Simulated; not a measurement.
Crystal: TiAu.

```xyz
4
Lattice="4.6151 0.0000 0.0000 0.0000 2.9552 0.0000 0.0000 0.0000 4.9475" Properties=species:S:1:pos:R:3 pbc="T T T"
Au    3.4613    1.4776    3.3440
Au    1.1538    1.4776    1.6035
Ti    3.4613    0.0000    0.8896
Ti    1.1538    0.0000    4.0579
```

The cell is a database's computed one.

```yaml
Program: an electronic-structure code
Task: relaxation of cell and atoms
Functional: revPBE
Dispersion: D4
Potentials_or_basis: built-in PAW
Cutoff: "420 eV (not typed: the program's choice for these potentials)"
k_mesh: 6 × 9 × 6
Occupations: fermi-dirac, width 0.05 eV
Spin: no spin polarisation
```

At the start: volume 16.87 Å³/atom.

How do energy, volume and symmetry change on relaxing?

It ends after 6 steps and the volume is 16.51 Å³/atom (-2.1 %); space group Pmma (No. 51, to 0.05 Å).

The path:
```csv
step,energy change (eV),largest force (eV/Å),volume (Å³)
1,0.0000,0.2665,67.48
2,-0.0448,0.0556,66.28
3,-0.0459,0.0073,65.99
4,-0.0460,0.0077,66.06
5,-0.0461,0.0014,66.05
6,-0.0456,0.0014,66.05
```

Final structure:
```cif
data_structure
_symmetry_space_group_name_H-M 'P 1'
_symmetry_Int_Tables_number 1
_cell_length_a 4.6464
_cell_length_b 2.8891
_cell_length_c 4.9200
_cell_angle_alpha 90.000
_cell_angle_beta 90.000
_cell_angle_gamma 90.000
_cell_volume 66.05
loop_
_atom_site_label
_atom_site_type_symbol
_atom_site_fract_x
_atom_site_fract_y
_atom_site_fract_z
_atom_site_occupancy
Au1 Au 0.75000 0.50000 0.68369 1
Au2 Au 0.25000 0.50000 0.31631 1
Ti1 Ti 0.75000 0.00000 0.18844 1
Ti2 Ti 0.25000 0.00000 0.81156 1
```

Caveat: the plane-wave basis is chosen anew once the cell has moved, so the energies of steps on either side of that aren't comparable; the PAW data sets come from PBE, with cores solved anew for the run's functional, which leaves a small shift of forces and pressure.

Timing: the revPBE+D4 cell relaxation behind this (4 atoms in its input) took 31 s of wall time on 2 threads of Intel Xeon Platinum 8259CL (Skylake/Cascade Lake), with a peak memory of 0.53 GiB. Command: `dft run input.yaml --threads 2 --pin off --max-ram 5632MiB --backend cpu --events-out ev --progress --plain --runs-dir out`. The host was shared, so the time is rough. The program was a development build.
